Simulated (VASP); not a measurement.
Input of a VASP 6.6.1 run:

The input POSCAR:

```
CaF2
1.0
    3.7495730000      0.0000000000      0.0000000000
    0.0000000000      3.7495730000      0.0000000000
    0.0000000000      0.0000000000      3.0228940000
Ca F
1 2
Direct
    0.0000000000      0.0000000000      0.5000000000
    0.5000000000      0.0000000000      0.0000000000
    0.0000000000      0.5000000000      0.0000000000
```

Contents of INCAR.step1:

```
SYSTEM = CaF2
PREC = Accurate ; ENCUT = 500
EDIFF = 1E-8 ; ISMEAR = 0
SIGMA = 0.01 ; LREAL = .FALSE.
LASPH = .TRUE. ; NELM = 60
ALGO = Fast ; LWAVE = .TRUE.
LCHARG = .FALSE. ; GGA = PE
```

INCAR.step2

```
SYSTEM = CaF2
PREC = Accurate ; ENCUT = 500
EDIFF = 1E-8 ; ISMEAR = 0
SIGMA = 0.01 ; LREAL = .FALSE.
LASPH = .TRUE. ; NELM = 1
ALGO = Exact ; LWAVE = .TRUE.
LCHARG = .FALSE. ; GGA = PE
NBANDS = 200 ; LOPTICS = .TRUE.
ISTART = 1
```

Contents of INCAR.step3:

```
SYSTEM = CaF2
PREC = Accurate ; ENCUT = 500
EDIFF = 1E-8 ; ISMEAR = 0
SIGMA = 0.01 ; LREAL = .FALSE.
LASPH = .TRUE. ; ALGO = EVGW0
LWAVE = .TRUE. ; LCHARG = .FALSE.
GGA = PE ; NELMGW = 1
NBANDS = 200 ; ENCUTGW = 120
NOMEGA = 64 ; PRECFOCK = Fast
ISTART = 1 ; NBANDSGW = 20
```

INCAR.step4

```
SYSTEM = CaF2
PREC = Accurate ; ENCUT = 500
EDIFF = 1E-8 ; ISMEAR = 0
SIGMA = 0.01 ; LREAL = .FALSE.
LASPH = .TRUE. ; ALGO = BSE
LWAVE = .FALSE. ; LCHARG = .FALSE.
GGA = PE ; NBANDS = 200
ENCUTGW = 120 ; NBANDSO = 3
NBANDSV = 6 ; ANTIRES = 0
OMEGAMAX = 20 ; PRECFOCK = Fast
ISTART = 1 ; NBSEEIG = 10
```

The input KPOINTS:

```
regular mesh
0
G
  3 3 4
  0 0 0
```

Potentials or basis: VASP PAW PBE potentials, release 64 (Ca_sv_GW, F_GW).

The run is started by

```console
$ cat potpaw_PBE.64/Ca_sv_GW/POTCAR potpaw_PBE.64/F_GW/POTCAR > POTCAR
$ cp INCAR.step1 INCAR
$ mpirun -np 1 vasp_std > vasp.out
$ cp INCAR.step2 INCAR
$ mpirun -np 1 vasp_std > vasp.out
$ cp INCAR.step3 INCAR
$ mpirun -np 1 vasp_std > vasp.out
$ cp INCAR.step4 INCAR
$ mpirun -np 1 vasp_std > vasp.out
```

Problem. Estimate the quasiparticle gap.

Solution. 9.68 eV.

Problem. Predict the least direct quasiparticle gap.

Solution. 10.07 eV.

Problem. Estimate the band gap on the k mesh, mean-field level.

Solution. 5.37 eV, indirect (least direct gap 5.75 eV).

Lowest excitation energies (eV) and strengths:
```csv
energy,strength
8.354,0.001
8.354,0.001
8.729,1.19
8.729,1.19
8.801,0
9.210,0
9.465,0
9.620,0
9.918,0.0001
9.918,0.0001
```

Caveat: the k mesh is coarse (spacing up to 0.56 Å⁻¹), so the values aren't converged; bands, screening cutoff and mesh are small and nothing is extrapolated, so the quasiparticle values aren't converged; an odd mesh through Γ misses points on the zone boundary, where band edges often lie.

Time and hardware: the VASP run behind this (3 atoms in its input) took 3.9 min of wall time on one MPI rank of Intel Xeon Platinum 8488C (Sapphire Rapids). The host was shared, so the time is rough.
